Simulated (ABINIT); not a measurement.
SiO2:

```
Si O
1.0
     4.91497    0.00000    0.00000
    -2.45748    4.25649    0.00000
     0.00000    0.00000    5.43130
Si O
3 6
Direct
  0.46891 0.00000 0.33333
  0.00000 0.46891 0.66667
  0.53109 0.53109 0.00000
  0.85583 0.58661 0.88178
  0.73078 0.14417 0.54844
  0.41339 0.26922 0.21511
  0.14417 0.73078 0.45156
  0.58661 0.85583 0.11822
  0.26922 0.41339 0.78489
```

The cell comes from a database or a generator and needn't be the stable form of this composition.

Base run:

```yaml
Program: ABINIT 10.8.3 (patched build)
Functional: PBEsol
Potentials_or_basis: JTH PAW PBE v2.0
Cutoff: 626 eV
k_mesh: 6 × 6 × 5
Occupations: fermi-dirac, width 0.05 eV
Spin: no spin polarisation
```

Its results: band gap on the k mesh 5.81 eV, indirect (least direct gap 6.12 eV); pressure 0.9 GPa; largest force 0.054 eV/Å.

The run is repeated on the same cell with these changes: functional from PBEsol to LDA; potentials or basis from JTH PAW PBE v2.0 to JTH PAW LDA v2.0. What comes out?

Band gap on the k mesh 5.68 eV, indirect (least direct gap 6.00 eV); pressure -3.3 GPa; largest force 0.155 eV/Å.

Caveats: the PAW data sets were made with another functional, which shifts forces and pressure a little (some runs).

Not every run made on this cell is shown here.

Wall time of the runs with 9 atoms in the input: LDA band structure, 5.1 min on one thread of AMD EPYC 9R45 (Zen 5); PBEsol band structure, 10 min on one thread of Arm Neoverse V2. Launch command: `abinit run.abi > log 2>&1`. Each time covers all that its run computed. The hosts were shared with other jobs.
